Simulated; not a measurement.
BAs with Mg replacing B — gradients around a point defect

Defect: Mg replacing B, cell charge -1, 54 atoms; a supercell of BAs (zinc blende type, F-43m) built from an entry of the Crystallography Open Database (COD), with the ions relaxed around the defect (PBE).

Space group F-43m (No. 216); a = 14.3310 Å.

```csv
site,Wyckoff,site symmetry,x,y,z
Mg,4a,-43m,0.0000,0.0000,0.0000
B2,48h,..m,0.1686,0.9991,0.1686
B5,16e,.3m,0.3334,0.8334,0.1666
B9,16e,.3m,0.6665,0.6665,0.3335
B15,24f,2.mm,0.5000,0.6667,0.5000
As28,16e,.3m,0.0931,0.9069,0.0931
As29,24g,2.mm,0.2500,0.9178,0.2500
As33,48h,..m,0.5832,0.7504,0.4168
As41,16e,.3m,0.4167,0.5833,0.4167
As54,4c,-43m,0.7500,0.2500,0.7500
```

One atom of each set is listed; the run and its k-mesh use a cell of 54 atoms with edges of 10.13, 10.13, 10.13 Å.

The numbers come from a DFT calculation (PBE, plane waves and PAW, scalar-relativistic, 420 eV cutoff, Γ-centred 2×2×2 k-points, Fermi–Dirac smearing 0.01 eV, cell charge -1).

Conventions: |V_zz| ≥ |V_yy| ≥ |V_xx|, η = (V_xx − V_yy)/V_zz, C_Q = eQV_zz/h.

Moments used: Q(25Mg) = 199.4 mb; Q(75As) = 311.0 mb; Q(11B) = 40.59 mb.

Problem. List the sites by distance from the defect with their parameters.

Solution. The run is not spin-polarised.

```
site  atoms alike  distance (Å)  V_zz (10²¹ V/m²)     η  C_Q (MHz)
  Mg            1          0.00              0.00     –          0
As28            4          2.31             -23.5  0.00       -177
  B2           12          3.42             -0.33  0.53     -0.326
As33           12          3.95              0.41  0.07       3.10
 B15            6          4.78            -0.027  0.60     -0.026
As29            6          5.20              3.61  0.85       27.1
  B5            4          5.85             0.019  0.00      0.019
  B9            4          5.85             0.042  0.00      0.041
As54            1          6.21              0.00     –          0
As41            4          6.21             -0.42  0.00      -3.19
```

In the pure host every site is cubic and has no gradient, so all of these come from the defect and its images; values under about 0.05 can also be noise of the relaxation.

The impurity has 4 As at 2.31 Å.

The defect repeats with the cell of 54 atoms, so it feels its images. As29, B5, B9, As54 and As41 lie about as near to a second image as to the first, so V_zz and η there (zeros too) aren't those beside a lone defect. The relaxation keeps the site symmetry -43m of the start, so the impurity can't leave its site; a start off the site could end lower. A uniform background compensates the cell's charge. With a gap of 0.8 eV on this mesh, small gradients can still move by 0.1 × 10²¹ V/m² or more as the k-mesh gets denser. The cell keeps the host's lattice, and with the defect in it the PBE pressure is 6 GPa (in a charged cell this depends on the convention for the mean potential).

Run time: the run behind this (54 atoms in its input) took 3.8 min (wall time) on one thread of Arm Neoverse V1. The command was `dft run input.yaml --threads 1 --pin off --max-ram 3072MiB --backend cpu --events-out ev --progress --plain --runs-dir out`. The machine was shared with other jobs. The program was a development build.
